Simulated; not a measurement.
**Yb2S3, a database entry at a rescaled volume**

```xyz
10
Lattice="3.1479 -5.9492 0.0000 0.0000 3.8074 -5.5503 4.0476 5.9492 0.0000" Properties=species:S:1:pos:R:3 pbc="T T T"
S     4.7671    4.0454   -4.1627
S     3.8227    3.1650   -0.2775
S     6.0262    0.5235   -2.4976
S     2.4285   -0.2380   -1.3876
S     3.3729    0.6425   -5.2728
S     1.1693    3.2839   -3.0527
Yb    1.3042    0.6901   -3.6077
Yb    2.2936    5.0211   -4.7177
Yb    5.8914    3.1174   -1.9426
Yb    4.9019   -1.2136   -0.8325
```

Level: PBE, no spin polarisation; 420 eV; 4×4×4 Γ-centred mesh; fermi-dirac occupations (width 0.1 eV); the program, fixed geometry.

**Forces.** The largest is on Yb7 (and as large on other atoms): 0.08 eV/Å, components (-0.07, -0.04, -0.02). It makes 117° with the line to a nearest neighbour, S5 at 2.66 Å.
**Formation energy.** -1.61 eV an atom against the elements' usual phases (free molecules for gases, crystals otherwise, with no correction for O₂ or N₂), so it is bound against them; other compounds may still compete. Relaxing would lower it.
**Electronic structure.** It is a metal, with about 18 states/eV a cell as the mean within 0.25 eV of the Fermi level, mostly Yb f (56 %) and S p (39 %).
**Stress.** The pressure is 3.3 GPa (compression positive), so with the atoms held at these fractions the cell would first expand.

Origin: a database entry at a rescaled volume. Caveats: no spin polarisation, so a magnetic state may lie lower; f levels without a U or exact exchange are poorly placed.

Cost: the run behind this (10 atoms in its input) needed 1.7 min of wall time on one thread (processor not recorded). The program was a development build.
